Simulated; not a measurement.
## Point defect: C on an As site in GaAs

Theory: DFT LDA, scalar-relativistic, plane waves, PAW. Settings: 420 eV cutoff, 3×3×3 k-mesh, Gaussian smearing of 0.02 eV, collinear spin in charge 0 alone.

Host crystal, relaxed:

```
Ga As
1.0
     0.00000    2.80169    2.80169
     2.80169    0.00000    2.80169
     2.80169    2.80169    0.00000
Ga As
1 1
Direct
  0.00000 0.00000 0.00000
  0.75000 0.75000 0.75000
```

Supercell of 32 atoms, rows in host cell vectors: 1 -3 1; -3 1 1; 1 1 -3. Atoms relax at the host's cell from a start displaced at random by 0.06 Å near the defect, so other minima may exist. The cell is small, so energies carry finite-size errors of tenths of an eV. The host's Kohn–Sham gap is 0.49 eV.

Starting moments were lost in some runs.

Defect: C on an As site, charge -1.

Command:

```bash
dft run input.yaml --threads 4 --pin off --max-ram 8192MiB --backend cpu --events-out ev --progress --plain --runs-dir out
```

The input:

```yaml
crystal:
  lattice:
    - [-5.603381592, 5.603381592, -5.603381592]
    - [5.603381592, -5.603381592, -5.603381592]
    - [-5.603381592, -5.603381592, 5.603381592]
  atoms:
    - { symbol: Ga, position: [0.2921632886, 0.7905384706, 0.0420170751] }
    - { symbol: Ga, position: [-0.0013610493, 0.7540272361, 0.2503960724] }
    - { symbol: Ga, position: [0.7471000371, 0.7447873658, 0.4967485447] }
    - { symbol: Ga, position: [0.5006350724, 0.4983490873, 0.0039321438] }
    - { symbol: Ga, position: [0.5006520364, 0.7539955979, 0.7482926899] }
    - { symbol: Ga, position: [0.2542915808, 0.4983675351, 0.250398362] }
    - { symbol: Ga, position: [0.0026865954, 0.5024700468, 0.505995818] }
    - { symbol: Ga, position: [0.7470387786, 0.2468034505, -0.0053266484] }
    - { symbol: Ga, position: [0.7563605568, 0.502480192, 0.7524244814] }
    - { symbol: Ga, position: [0.5054371296, 0.2096206646, 0.2546254639] }
    - { symbol: Ga, position: [0.2450249742, 0.2468145583, 0.4967606628] }
    - { symbol: Ga, position: [-0.0014141859, 0.0003963209, 0.0039439131] }
    - { symbol: Ga, position: [0.0027436779, 0.2560830015, 0.7523877585] }
    - { symbol: Ga, position: [0.7118351172, 0.0025995708, 0.2534978249] }
    - { symbol: Ga, position: [0.4986322594, 0.0016498418, 0.4566864295] }
    - { symbol: Ga, position: [0.2542515235, 0.0003983991, 0.7483152857] }
    - { symbol: C, position: [0.501654235, 0.0016063896, 0.2483438777] }
    - { symbol: As, position: [0.2576630817, 1.0004278941, 0.4964943823] }
    - { symbol: As, position: [1.0006670332, 1.0004388057, 0.750369037] }
    - { symbol: As, position: [0.7467495314, 0.7573711884, 0.2503181974] }
    - { symbol: As, position: [0.7467409676, 1.0004053515, 1.0073239705] }
    - { symbol: As, position: [0.5007051295, 0.7574160506, 0.4964719206] }
    - { symbol: As, position: [0.2545546786, 0.7543040715, 0.7612235426] }
    - { symbol: As, position: [0.0006561339, 0.5003965152, 0.25034511] }
    - { symbol: As, position: [1.011559791, 0.7543260889, 1.0042958618] }
    - { symbol: As, position: [0.7436629346, 0.4895401105, 0.4933678654] }
    - { symbol: As, position: [0.5006908324, 0.5004083647, 0.7503523837] }
    - { symbol: As, position: [0.2576335287, 0.2464868609, 0.250344132] }
    - { symbol: As, position: [0.254559066, 0.5112909406, 0.0042840427] }
    - { symbol: As, position: [0.9897950563, 0.2434542422, 0.4933538683] }
    - { symbol: As, position: [0.7436993646, 0.2434245122, 0.7394511215] }
    - { symbol: As, position: [0.5006382304, 0.2465017532, 0.007323082] }
  host:
    lattice:
      - [0.0, 2.801690796, 2.801690796]
      - [2.801690796, 0.0, 2.801690796]
      - [2.801690796, 2.801690796, 0.0]
    atoms:
      - { symbol: Ga, position: [0.0, 0.0, 0.0] }
      - { symbol: As, position: [0.75, 0.75, 0.75] }
total_charge: -1
basis:
  ecutwfc: 420
  xc_grid: 2
kpoints:
  mp_grid: { grid: [3, 3, 3], shift: [0.0, 0.0, 0.0] }
hamiltonian:
  xc: lda
scf:
  occupations: { method: gaussian, width: 0.02 }
output:
  forces: true
  stress: false
  eigenvalues: true
  charged_corrections:
    defect_position: [0.5, 0.0, 0.25]
    epsilon: [[15.8256, 0.0, 0.0], [0.0, 15.8256, 0.0], [0.0, 0.0, 15.8256]]
relax:
  adjacent_minimum: "off"
  f_tol: 0.025
  max_steps: 45
```

From the output:

```
Warning: RAYON_NUM_THREADS=4 ignored (pool sized by the plan → 4); use --threads N
Crystal: 32 atoms, lattice volume = 703.737 Å³
Basis set: ecut = 420 eV, 13811 PW (Γ), exchange–correlation on 144×144×144 points (8 copies of the dense FFT grid, shifted against one another)
Bands: 263, of which v1, the nominal top of the filled ones, is band 219 counted from 1 (218 counted from 0)
Symmetry: 1 space group operations
Space group: P1 (ITA 1), of the structure as read, at distance tolerance 8.9e-5 Å
k-points: 14 of 27 (time reversal used)
relax step   1: F+E_penalty+E_count = -131159.58245908 eV  Δ(F+E_penalty+E_count) = +0.000e0 eV  max|allowed force component| = 5.151e-1 eV/Å  Δτ_max = 0.0000 Å
relax step   2: F+E_penalty+E_count = -131159.60443800 eV  Δ(F+E_penalty+E_count) = -2.198e-2 eV  max|allowed force component| = 1.582e-1 eV/Å  Δτ_max = 0.0338 Å
relax step   3: F+E_penalty+E_count = -131159.60806005 eV  Δ(F+E_penalty+E_count) = -3.622e-3 eV  max|allowed force component| = 4.650e-3 eV/Å  Δτ_max = 0.0169 Å
relax step   4: F+E_penalty+E_count = -131159.60806010 eV  Δ(F+E_penalty+E_count) = -4.814e-8 eV  max|allowed force component| = 4.636e-3 eV/Å  Δτ_max = 0.0000 Å
SCF converged after 2 iterations
Free energy (F): -131159.608060 eV
E sigma→0 (E₀):  -131159.608060 eV
Fermi energy:    8.119209 eV
```

The relaxation gained 0.03 eV in 4 steps. The run took 5.6 min on 4 threads of Intel(R) Xeon(R) Processor @ 2.70GHz, on a shared host, peak memory 4.5 GiB.